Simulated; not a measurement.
# Co3Sn2S2 (R-3m): energies of magnetic orders

Which of a few magnetic orders of Co3Sn2S2 (R-3m) is lowest at one geometry?

Method: DFT PBE, scalar-relativistic, plane waves, PAW.

## Step 1: The system as given

Symmetry: R-3m, No. 166, trigonal system. Conventional cell: a = 5.391 Å, b = 5.391 Å, c = 13.165 Å, α = 90.00°, β = 90.00°, γ = 120.00°. Co (site symmetry 2/m) has 2 S at 2.16 Å as nearest neighbours. Around Sn (site symmetry -3m) lie 6 Co at 2.70 Å and 2 S at 2.89 Å. Sn (site symmetry -3m) has 6 Co at 2.69 Å as nearest neighbours. Around S (site symmetry 3m) lie 3 Co at 2.16 Å and 1 Sn at 2.89 Å.

As a file:

```
CELL_PARAMETERS angstrom
2.69563 1.55632 4.38829
-2.69563 1.55632 4.38829
0.00000 -3.11265 4.38829
ATOMIC_POSITIONS crystal
Co 0.00000 0.00000 0.50000
Co 0.50000 0.00000 0.00000
Co 0.00000 0.50000 0.00000
Sn 0.50000 0.50000 0.50000
Sn 0.00000 0.00000 0.00000
S 0.28038 0.28038 0.28038
S 0.71962 0.71962 0.71962
```

An earlier run at PBE left this cell at 15.780 Å³/atom and 0.00 GPa (8×8×8 mesh).

## Step 2: Ferromagnetic, larger cell

The input, input.yaml:

```yaml
crystal:
  lattice:
    - [0.0, 3.1126476174, 8.7765843181]
    - [-2.6956319097, -1.5563238087, 8.776584318]
    - [2.6956319097, -1.5563238087, 8.776584318]
  atoms:
    - { symbol: Co, position: [-0.25, 0.25, 0.25], spin: 1.5 }
    - { symbol: Co, position: [0.25, -0.25, 0.25], spin: 1.5 }
    - { symbol: Co, position: [0.25, 0.25, -0.25], spin: 1.5 }
    - { symbol: Sn, position: [0.25, 0.25, 0.25] }
    - { symbol: Sn, position: [0.0, 0.0, 0.0] }
    - { symbol: S, position: [0.1401918126, 0.1401918126, 0.1401918126] }
    - { symbol: S, position: [0.3598081874, 0.3598081874, 0.3598081874] }
    - { symbol: Co, position: [0.25, 0.75, 0.75], spin: 1.5 }
    - { symbol: Co, position: [0.75, 0.25, 0.75], spin: 1.5 }
    - { symbol: Co, position: [0.75, 0.75, 0.25], spin: 1.5 }
    - { symbol: Sn, position: [0.75, 0.75, 0.75] }
    - { symbol: Sn, position: [0.5, 0.5, 0.5] }
    - { symbol: S, position: [0.6401918126, 0.6401918126, 0.6401918126] }
    - { symbol: S, position: [0.8598081874, 0.8598081874, 0.8598081874] }
basis:
  ecutwfc: 420
  ecutrho_ratio: 4
kpoints:
  mp_grid: { grid: [6, 6, 6] }
hamiltonian:
  xc: pbe
scf:
  occupations: { method: gaussian, width: 0.05 }
  lower_state_search: "off"
output:
  forces: true
  stress: true
  eigenvalues: true
  populations: true
magnetization:
  spin_polarized: true
```

Started as:

```
> dft run input.yaml --threads 4 --pin off --max-ram 10240MiB --backend cpu --events-out ev --progress --plain --runs-dir out
```

The program printed, cut to the lines that bear on the results:

```text
Warning: RAYON_NUM_THREADS=4 ignored (pool sized by the plan → 4); use --threads N
[...]
Pseudopotentials: kind: paw
Pseudopotential: Co, paw, valence charge 17, recommended cutoff 420 eV (normal), Co.paw
Pseudopotential: Sn, paw, valence charge 14, recommended cutoff 420 eV (normal), Sn.paw
Pseudopotential: S, paw, valence charge 6, recommended cutoff 420 eV (normal), S.paw
Functional definition: PBE
[...]
Crystal: 14 atoms, lattice volume = 220.921 Å³
Basis set: ecut = 420 eV, 4247 PW (Γ), FFT grids on a1−a3, a2−a3, a3, exchange–correlation on 80×80×128 points (8 copies of the dense FFT grid, shifted against one another)
Bands: 115, of which v1, the nominal top of the filled ones, is band 91 counted from 1 (90 counted from 0)
Symmetry: 24 space group operations
Space group: R-3m (ITA 166), of the structure as read, at distance tolerance 6.0e-5 Å
Magnetic group: BNS 166.97 (UNI 1327), of the structure as read, at distance tolerance 6.0e-5 Å
k-points: 32 of 216
[...]
Starting moments: Σ|m| = 9 μB on 6 of 14 sites
[...]
SCF iter   1: F=—  HF=-58486.682832 eV  |F-HF|=—  |Δ(HF+E_count)|=         —  Δρ=2.18e-1 (↑6.79e-2 ↓2.18e-1)  dr2=1.82e2  dr2_m=1.25e1  M=2.130 μB ∫|m|=2.526 μB  β_m=0.30  ethr=3.10e-3  ⟨swp⟩=5.4  Hψ=26982  notcnv=0  defer=180
[...]
spin=Collinear: Kerker preconditioning applied to the charge; magnetization (m = ρ↑ − ρ↓) channel mixes plain (no charge-response kernel on spin).
[...]
Absolute magnetization: 2.5741 μB (∫|ρ↑−ρ↓|, with the PAW one-centre terms)
Spin contamination: 0.0604 ħ² per cell (⟨S²⟩ above its minimum at these occupations)
[...]
Free energy (F): -58466.807986 eV
[...]
E sigma→0 (E₀):  -58466.805514 eV
Entropy (-TS):   -0.004943 eV (-0.353 meV/atom)
Fermi energy:    13.819703 eV
[...]
--- Forces (eV/Å), atoms counted from 1 ---
  atom   1  Co     0.00000000     0.00000000     0.00000000
  atom   2  Co     0.00000000     0.00000000     0.00000000
  atom   3  Co     0.00000000     0.00000000     0.00000000
  atom   4  Sn     0.00000000     0.00000000     0.00000000
  atom   5  Sn    -0.00000000    -0.00000000     0.00000000
  atom   6  S     -0.00000000    -0.00000000     0.00223756
  atom   7  S     -0.00000000     0.00000000    -0.00223756
  atom   8  Co     0.00000000     0.00000000     0.00000000
[...]
--- Stress (GPa, compression-positive) ---
       -0.000138      -0.000000       0.000000
        0.000000      -0.000138      -0.000000
        0.000000      -0.000000       0.020894
  P = ⅓ Tr σ = 0.0069 GPa (0.069 kbar)
--- Band table (eV; the first three rows and the last of 64) ---
[...]
--- Löwdin populations: 14 sites ---
  site symbol       q [e]    m [muB]
     0     Co     16.6000     0.3553
     1     Co     16.6000     0.3553
     2     Co     16.6000     0.3553
     3     Sn     14.0543    -0.0280
     4     Sn     14.0297    -0.0403
     5      S      6.1915     0.0206
     6      S      6.1915     0.0206
     7     Co     16.6000     0.3553
     8     Co     16.6000     0.3553
     9     Co     16.6000     0.3553
    10     Sn     14.0543    -0.0280
    11     Sn     14.0297    -0.0403
    12      S      6.1915     0.0206
    13      S      6.1915     0.0206
  spilling = 0.008056 (of n_electrons = 182.000000)
```

It took 53 s on 4 threads of Arm Neoverse V1, shared host; peak memory 1.6 GiB.

This gives: volume 15.780 Å³/atom, pressure 0.01 GPa, a metal on this mesh, moments in the atoms' spheres Co 0.36 μB.

## Step 3: Antiferromagnetic, propagation vector (0, 0, 3/2)

Edit input.yaml of step 2 so:

```diff
@@ -13,5 +13,5 @@
     - { symbol: S, position: [0.3598081874, 0.3598081874, 0.3598081874] }
-    - { symbol: Co, position: [0.25, 0.75, 0.75], spin: 1.5 }
-    - { symbol: Co, position: [0.75, 0.25, 0.75], spin: 1.5 }
-    - { symbol: Co, position: [0.75, 0.75, 0.25], spin: 1.5 }
+    - { symbol: Co, position: [0.25, 0.75, 0.75], spin: -1.5 }
+    - { symbol: Co, position: [0.75, 0.25, 0.75], spin: -1.5 }
+    - { symbol: Co, position: [0.75, 0.75, 0.25], spin: -1.5 }
     - { symbol: Sn, position: [0.75, 0.75, 0.75] }
```

Started as:

```
> dft run input.yaml --threads 4 --pin off --max-ram 10240MiB --backend cpu --events-out ev --progress --plain --runs-dir out
```

The program printed, cut to the lines that bear on the results:

```text
Warning: RAYON_NUM_THREADS=4 ignored (pool sized by the plan → 4); use --threads N
[...]
[... 5 set-up lines as earlier in the session ...]
[...]
Crystal: 14 atoms, lattice volume = 220.921 Å³
Basis set: ecut = 420 eV, 4247 PW (Γ), FFT grids on a1−a3, a2−a3, a3, exchange–correlation on 80×80×128 points (8 copies of the dense FFT grid, shifted against one another)
Bands: 115, of which v1, the nominal top of the filled ones, is band 91 counted from 1 (90 counted from 0)
Symmetry: 12 space group operations
[... 1 set-up line as earlier in the session ...]
[...]
  atom   6  S      0.00000000     0.00000000    -0.07305183
  atom   7  S     -0.00000000    -0.00000000     0.07305183
  atom   8  Co     0.00000000    -0.00000000     0.00000000
[...]
--- Stress (GPa, compression-positive) ---
       -0.069278       0.000000       0.000000
        0.000000      -0.069278       0.000000
        0.000000       0.000000      -0.304342
  P = ⅓ Tr σ = -0.1476 GPa (-1.476 kbar)
--- Band table (eV; the first three rows and the last of 64) ---
[...]
--- Löwdin populations: 14 sites ---
  site symbol       q [e]    m [muB]
     0     Co     16.6028     0.2959
     1     Co     16.6028     0.2959
     2     Co     16.6028     0.2959
     3     Sn     14.0550     0.0103
     4     Sn     14.0271    -0.0000
     5      S      6.1879     0.0144
     6      S      6.1879     0.0144
     7     Co     16.6028    -0.2959
     8     Co     16.6028    -0.2959
     9     Co     16.6028    -0.2959
    10     Sn     14.0550    -0.0103
    11     Sn     14.0271    -0.0000
    12      S      6.1879    -0.0144
    13      S      6.1879    -0.0144
  spilling = 0.008062 (of n_electrons = 182.000000)
```

It took 32 s on 4 threads of Arm Neoverse V1, shared host; peak memory 1.5 GiB.

In short: volume 15.780 Å³/atom, pressure -0.15 GPa, a metal on this mesh, moments in the atoms' spheres Co 0.30, -0.30 μB.

In this order, neighbours among magnetic atoms: 4 of 4 parallel, 4 of 8 parallel (shell by shell, nearest first).

## Step 4: Ferromagnetic, larger cell

The input, input.yaml:

```yaml
crystal:
  lattice:
    - [2.6956319097, -1.5563238087, -4.388292159]
    - [-2.6956319097, -1.5563238087, -4.388292159]
    - [0.0, 9.3379428522, 0.0]
  atoms:
    - { symbol: Co, position: [-0.25, -0.25, -0.25], spin: 1.5 }
    - { symbol: Co, position: [0.0, -0.5, 0.0], spin: 1.5 }
    - { symbol: Co, position: [-0.5, 0.0, 0.0], spin: 1.5 }
    - { symbol: Sn, position: [-0.75, -0.75, -0.25] }
    - { symbol: Sn, position: [0.0, 0.0, 0.0] }
    - { symbol: S, position: [-0.4205754378, -0.4205754378, -0.1401918126] }
    - { symbol: S, position: [-1.0794245622, -1.0794245622, -0.3598081874] }
    - { symbol: Co, position: [0.25, 0.25, 0.25], spin: 1.5 }
    - { symbol: Co, position: [0.5, 0.0, 0.5], spin: 1.5 }
    - { symbol: Co, position: [0.0, 0.5, 0.5], spin: 1.5 }
    - { symbol: Sn, position: [-0.25, -0.25, 0.25] }
    - { symbol: Sn, position: [0.5, 0.5, 0.5] }
    - { symbol: S, position: [0.0794245622, 0.0794245622, 0.3598081874] }
    - { symbol: S, position: [-0.5794245622, -0.5794245622, 0.1401918126] }
basis:
  ecutwfc: 420
  ecutrho_ratio: 4
kpoints:
  mp_grid: { grid: [6, 6, 4] }
hamiltonian:
  xc: pbe
scf:
  occupations: { method: gaussian, width: 0.05 }
  lower_state_search: "off"
output:
  forces: true
  stress: true
  eigenvalues: true
  populations: true
magnetization:
  spin_polarized: true
```

Started as:

```
> dft run input.yaml --threads 4 --pin off --max-ram 10240MiB --backend cpu --events-out ev --progress --plain --runs-dir out
```

The program printed, cut to the lines that bear on the results:

```text
Warning: RAYON_NUM_THREADS=4 ignored (pool sized by the plan → 4); use --threads N
[...]
[... 5 set-up lines as earlier in the session ...]
[...]
Crystal: 14 atoms, lattice volume = 220.921 Å³
Basis set: ecut = 420 eV, 4247 PW (Γ), exchange–correlation on 72×72×128 points (8 copies of the dense FFT grid, shifted against one another)
Bands: 115, of which v1, the nominal top of the filled ones, is band 91 counted from 1 (90 counted from 0)
Symmetry: 8 space group operations
[... 1 set-up line as earlier in the session ...]
[...]
  atom   6  S      0.00000000     0.00300620     0.00583161
  atom   7  S      0.00000000    -0.00300620    -0.00583161
  atom   8  Co     0.00000000     0.00000000     0.00000000
[...]
--- Stress (GPa, compression-positive) ---
       -0.017011       0.000000       0.000000
        0.000000      -0.009331       0.013961
        0.000000       0.013962       0.095506
  P = ⅓ Tr σ = 0.0231 GPa (0.231 kbar)
--- Band table (eV; the first three rows and the last of 94) ---
[...]
--- Löwdin populations: 14 sites ---
  site symbol       q [e]    m [muB]
     0     Co     16.5998     0.3558
     1     Co     16.5999     0.3530
     2     Co     16.5999     0.3530
     3     Sn     14.0545    -0.0269
     4     Sn     14.0296    -0.0394
     5      S      6.1917     0.0214
     6      S      6.1917     0.0214
     7     Co     16.5998     0.3558
     8     Co     16.5999     0.3530
     9     Co     16.5999     0.3530
    10     Sn     14.0545    -0.0269
    11     Sn     14.0296    -0.0394
    12      S      6.1917     0.0214
    13      S      6.1917     0.0214
  spilling = 0.008055 (of n_electrons = 182.000000)
```

Run time: 92 s. Hardware: 4 threads of Arm Neoverse V1, shared host; peak memory 2 GiB.

Read off: volume 15.780 Å³/atom, pressure 0.02 GPa, metallic, moments in the atoms' spheres Co 0.36 μB.

## Step 5: Antiferromagnetic, propagation vector (0, -1/2, 1/2)

Edit input.yaml of step 4 so:

```diff
@@ -8,3 +8,3 @@
     - { symbol: Co, position: [0.0, -0.5, 0.0], spin: 1.5 }
-    - { symbol: Co, position: [-0.5, 0.0, 0.0], spin: 1.5 }
+    - { symbol: Co, position: [-0.5, 0.0, 0.0], spin: -1.5 }
     - { symbol: Sn, position: [-0.75, -0.75, -0.25] }
@@ -13,4 +13,4 @@
     - { symbol: S, position: [-1.0794245622, -1.0794245622, -0.3598081874] }
-    - { symbol: Co, position: [0.25, 0.25, 0.25], spin: 1.5 }
-    - { symbol: Co, position: [0.5, 0.0, 0.5], spin: 1.5 }
+    - { symbol: Co, position: [0.25, 0.25, 0.25], spin: -1.5 }
+    - { symbol: Co, position: [0.5, 0.0, 0.5], spin: -1.5 }
     - { symbol: Co, position: [0.0, 0.5, 0.5], spin: 1.5 }
```

Started as:

```
> dft run input.yaml --threads 4 --pin off --max-ram 10240MiB --backend cpu --events-out ev --progress --plain --runs-dir out
```

The program printed, cut to the lines that bear on the results:

```text
Warning: RAYON_NUM_THREADS=4 ignored (pool sized by the plan → 4); use --threads N
[...]
[... 5 set-up lines as earlier in the session ...]
[...]
Crystal: 14 atoms, lattice volume = 220.921 Å³
Basis set: ecut = 420 eV, 4247 PW (Γ), exchange–correlation on 72×72×128 points (8 copies of the dense FFT grid, shifted against one another)
Bands: 115, of which v1, the nominal top of the filled ones, is band 91 counted from 1 (90 counted from 0)
Symmetry: 2 space group operations
Space group: C2 (ITA 5), of the structure as read, at distance tolerance 6.0e-5 Å
Magnetic group: BNS 5.16 (UNI 23), of the structure as read, at distance tolerance 6.0e-5 Å
k-points: 47 of 144 (time reversal used)
[...]
Starting moments: Σ|m| = 9 μB on 6 of 14 sites
[...]
WARN: the starting moments were not kept: the SCF closed with an absolute magnetisation of 3.9e-5 μB, where they sum to 9 μB in size (6 sites). That is at most 0.1 of that sum. Measured as dr2_m measures the in/out step, that magnetisation stands 3.7e-10 eV from none, at or under the [...]
  atom   4  Sn    -0.00000025     0.00000000     0.00000000
  atom   5  Sn     0.00000009    -0.00000000     0.00000000
  atom   6  S      0.00000006    -0.00009538     0.00681898
  atom   7  S      0.00000006     0.00009538    -0.00681898
  atom   8  Co     0.00000102     0.00000000     0.00000000
[...]
--- Stress (GPa, compression-positive) ---
       -0.400767       0.000000       0.000000
        0.000000      -0.407798      -0.016377
        0.000000      -0.016377      -0.134580
  P = ⅓ Tr σ = -0.3144 GPa (-3.144 kbar)
--- Band table (eV; the first three rows and the last of 94) ---
[...]
--- Löwdin populations: 14 sites ---
  site symbol       q [e]    m [muB]
     0     Co     16.6068    -0.0000
     1     Co     16.6069     0.0000
     2     Co     16.6069    -0.0000
     3     Sn     14.0440     0.0000
     4     Sn     14.0274    -0.0000
     5      S      6.1873    -0.0000
     6      S      6.1873    -0.0000
     7     Co     16.6068     0.0000
     8     Co     16.6069    -0.0000
     9     Co     16.6069     0.0000
    10     Sn     14.0440    -0.0000
    11     Sn     14.0274    -0.0000
    12      S      6.1873     0.0000
    13      S      6.1873     0.0000
  spilling = 0.008058 (of n_electrons = 182.000000)
```

Wall time 1.8 min (4 threads of Arm Neoverse V1, shared host); peak memory 1.7 GiB.

Result: volume 15.780 Å³/atom, pressure -0.31 GPa, a metal on this mesh, no moment left.

In this order, neighbours among magnetic atoms: 1.33333 of 4 parallel, 4 of 8 parallel (shell by shell, nearest first).

## Step 6: No spin polarisation

The input, input.yaml:

```yaml
crystal:
  lattice:
    - [2.6956319097, 1.5563238087, 4.388292159]
    - [-2.6956319097, 1.5563238087, 4.388292159]
    - [0.0, -3.1126476174, 4.388292159]
  atoms:
    - { symbol: Co, position: [0.0, 0.0, 0.5] }
    - { symbol: Co, position: [0.5, 0.0, 0.0] }
    - { symbol: Co, position: [0.0, 0.5, 0.0] }
    - { symbol: Sn, position: [0.5, 0.5, 0.5] }
    - { symbol: Sn, position: [0.0, 0.0, 0.0] }
    - { symbol: S, position: [0.2803836252, 0.2803836252, 0.2803836252] }
    - { symbol: S, position: [0.7196163748, 0.7196163748, 0.7196163748] }
basis:
  ecutwfc: 420
  ecutrho_ratio: 4
kpoints:
  mp_grid: { grid: [8, 8, 8] }
hamiltonian:
  xc: pbe
scf:
  occupations: { method: gaussian, width: 0.05 }
output:
  forces: true
  stress: true
  eigenvalues: true
```

Started as:

```
> dft run input.yaml --threads 4 --pin off --max-ram 10240MiB --backend cpu --events-out ev --progress --plain --runs-dir out
```

The program printed, cut to the lines that bear on the results:

```text
Warning: RAYON_NUM_THREADS=4 ignored (pool sized by the plan → 4); use --threads N
[...]
[... 5 set-up lines as earlier in the session ...]
[...]
Crystal: 7 atoms, lattice volume = 110.461 Å³
Basis set: ecut = 420 eV, 2109 PW (Γ), exchange–correlation on 72×72×72 points (8 copies of the dense FFT grid, shifted against one another)
Bands: 55, of which v1, the nominal top of the filled ones, is band 46 counted from 1 (45 counted from 0)
[... 1 set-up line as earlier in the session ...]
Space group: R-3m (ITA 166), of the structure as read, at distance tolerance 4.8e-5 Å
k-points: 65 of 512
[...]
SCF iter   8: F=-29233.354147 eV  HF=-29233.354147 eV  |F-HF|=1.96e-8  |Δ(HF+E_count)|=   1.41e-8  Δρ=6.79e-6  dr2=3.23e-8  ethr=1.10e-10  ⟨swp⟩=8.8  Hψ=15105  notcnv=0
[...]
SCF converged after 8 iterations
Free energy (F): -29233.354147 eV
[...]
E sigma→0 (E₀):  -29233.348824 eV
Entropy (-TS):   -0.010646 eV (-1.521 meV/atom)
Fermi energy:    13.856910 eV
[...]
--- Forces (eV/Å), atoms counted from 1 ---
  atom   1  Co     0.00000000    -0.00000000     0.00000000
  atom   2  Co     0.00000000    -0.00000000     0.00000000
  atom   3  Co     0.00000000    -0.00000000    -0.00000000
  atom   4  Sn     0.00000000    -0.00000000     0.00000000
  atom   5  Sn     0.00000000     0.00000000     0.00000000
  atom   6  S     -0.00000000    -0.00000000     0.01543461
  atom   7  S     -0.00000000     0.00000000    -0.01543461
[...]
--- Stress (GPa, compression-positive) ---
       -0.433810       0.000000      -0.000000
        0.000000      -0.433810      -0.000000
       -0.000000      -0.000000      -0.070424
  P = ⅓ Tr σ = -0.3127 GPa (-3.127 kbar)
--- Band table (eV; the first three rows and the last of 65) ---
[...]
```

It took 7.1 s on 4 threads of Arm Neoverse V1, shared host; peak memory 0.66 GiB.

Result: volume 15.780 Å³/atom, pressure -0.31 GPa, a metal on this mesh.

## Step 7: Comparison

Orders of one name are numbered as they were run above.

| order | above the lowest (meV/atom) | largest moment (μB) | pressure (GPa) | gap on the mesh (eV) | order kept |
| --- | --- | --- | --- | --- | --- |
| ferromagnetic | 0.0 | 0.36 | 0.0 | 0.00 | yes |
| antiferromagnetic, propagation vector (0, 0, 3/2) | 5.0 | 0.30 | -0.1 | 0.00 | yes |
| antiferromagnetic, propagation vector (0, -1/2, 1/2) | 7.9 | 0.00 | -0.3 | 0.00 | no |
| no spin polarisation | 7.7 | 0.00 | -0.3 | 0.00 | yes |

The first row is the run of the earlier session that started with parallel moments (-4176.2004 eV/atom). A larger cell is measured against the parallel state in that same cell where that was run, so that mesh errors cancel.

## Step 8: Summary of results

```
            quantity                                                            value
        orders tried                                                                4
              lowest                                                    ferromagnetic
largest moment there                                                          0.36 μB
       next above it  antiferromagnetic, propagation vector (0, 0, 3/2), 5.0 meV/atom
```

Of the orders that kept their pattern, the lowest is: ferromagnetic. The next lies 5.0 meV/atom higher. Where the order wasn't kept, moments died or turned during the run, so that row belongs to another state than the one started. Only these orders were tried, at zero temperature; the one found in experiment may not be among them. Spin–orbit coupling is left out, though the cell holds Sn; it can open a gap where p bands cross.
